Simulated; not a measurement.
**Relaxing Rb₂PtCl₆**

All numbers below come from an electronic-structure code, DFT PBEsol, scalar-relativistic, plane waves, PAW.

The start is a database structure of Rb₂PtCl₆, space group Fm-3m (No. 225).

Input of the last, converged step (default PAW datasets):

```yaml
crystal:
  lattice:
    - [0.0, 4.942, 4.942]
    - [4.942, 0.0, 4.942]
    - [4.942, 4.942, 0.0]
  atoms:
    - { symbol: Rb, position: [0.25, 0.25, 0.25] }
    - { symbol: Rb, position: [0.75, 0.75, 0.75] }
    - { symbol: Pt, position: [0.0, 0.0, 0.0] }
    - { symbol: Cl, position: [0.765, 0.235, 0.235] }
    - { symbol: Cl, position: [0.235, 0.765, 0.235] }
    - { symbol: Cl, position: [0.235, 0.765, 0.765] }
    - { symbol: Cl, position: [0.765, 0.235, 0.765] }
    - { symbol: Cl, position: [0.235, 0.235, 0.765] }
    - { symbol: Cl, position: [0.765, 0.765, 0.235] }
basis:
  ecutwfc: 420
kpoints:
  mp_grid: { grid: [6, 6, 6] }
hamiltonian:
  xc: pbesol
scf:
  occupations: { method: gaussian, width: 0.02 }
output:
  forces: true
  stress: true
  eigenvalues: true
relax:
  adjacent_minimum: "off"
  f_tol: 0.01
  max_steps: 80
  cell: { stress_tol: 0.05 }
```

Launched as:

```bash
dft run input.yaml --threads 1 --pin off --max-ram 2560MiB --backend cpu --events-out ev --progress --plain --runs-dir out
```

Time: 35 s on 1 thread of Arm Neoverse V1, with other jobs on the host, peak memory 0.53 GiB.

The program printed at the end:

```
SCF converged after 6 iterations
Free energy (F): -25193.938964 eV
Harris-Foulkes:  -25193.938964 eV  (|F-HF|=3.27e-11)
Internal energy: -25193.938964 eV  (E = F + TS)
E sigma→0 (E₀):  -25193.938964 eV
Fermi energy:    4.111097 eV
--- Per-component energies (eV) ---
  E_band       = -711.422298
  E_kinetic    = 1985.734019
  E_local      = -6444.054489  (includes V_loc(G=0)·N_el)
  E_nonlocal   = 724.697460
  E_hartree    = 2336.414112
  E_xc         = -1153.487990
  E_vxc        = -1301.557686  (∫ρ·V_xc dr)
  E_paw        = -18304.184622  (= ΣΔE_a)
  E_vpaw       = -349.070558  (= ΣTr[D̂ρ^β])
  E_aug_tail   = 0.000725  (compensation charges beyond the density's cutoff)
  E_ewald      = -4340.063094
  E_core_change = 1.004915  (= ΣΔE_core)
  E_smearing   =  0.000000  (= −TS)
  E_closure    =  0.000000  (closes the sum)
  Σ components = -25193.938964   (vs F -25193.938964, Δ=0.00e0)
--- Forces (eV/Å), atoms counted from 1 ---
  atom   1  Rb     0.00000000     0.00000000     0.00000000
  atom   2  Rb     0.00000000     0.00000000     0.00000000
  atom   3  Pt     0.00000000     0.00000000     0.00000000
  atom   4  Cl     0.00589405     0.00000000     0.00000000
  atom   5  Cl     0.00000000     0.00589405     0.00000000
  atom   6  Cl    -0.00589405     0.00000000     0.00000000
  atom   7  Cl     0.00000000    -0.00589405     0.00000000
  atom   8  Cl     0.00000000     0.00000000     0.00589405
  atom   9  Cl     0.00000000     0.00000000    -0.00589405
  max |Σ_I F_I| component: 8.67e-18 eV/Å
--- Stress (GPa, compression-positive) ---
        0.040786       0.000000       0.000000
        0.000000       0.040786       0.000000
        0.000000       0.000000       0.040786
  P = ⅓ Tr σ = 0.0408 GPa (0.408 kbar)
--- Relaxed structure (2 steps of the walk, 2 accepted, 1 SCFs on fresh bases) ---
  F+E_penalty+E_count = -25193.93896367 eV   max|allowed force component| = 5.894e-3 eV/Å   (the final SCF, on the basis selected at the relaxed cell)
  cell:  # Å, volume = 242.0341 Å³
    - [0.000000, 4.946320, 4.946320]
    - [4.946320, 0.000000, 4.946320]
    - [4.946320, 4.946320, 0.000000]
  atoms:
    - { symbol: Rb, position: [0.25, 0.25, 0.25] }
    - { symbol: Rb, position: [0.75, 0.75, 0.75] }
    - { symbol: Pt, position: [0.000000, 0.000000, 0.000000] }
    - { symbol: Cl, position: [0.765423, 0.234577, 0.234577] }
    - { symbol: Cl, position: [0.234577, 0.765423, 0.234577] }
    - { symbol: Cl, position: [0.234577, 0.765423, 0.765423] }
    - { symbol: Cl, position: [0.765423, 0.234577, 0.765423] }
    - { symbol: Cl, position: [0.234577, 0.234577, 0.765423] }
    - { symbol: Cl, position: [0.765423, 0.765423, 0.234577] }
```

Total energies depend on the potentials used, so only differences within one code and one set of settings carry meaning.

The result has space group Fm-3m (No. 225). Rb has 12 Cl at 3.50 Å; Pt is coordinated by 6 Cl at 2.32 Å; around Cl lie 1 Pt at 2.32 Å.

Against the elements it lies at -1.318 eV/atom. Energies over the elements count from the elements' standard structures at the same level (Cl₂ as a molecule), with no empirical corrections.

Spin–orbit coupling is left out.

A structure relaxed within its symmetry needn't be a true minimum.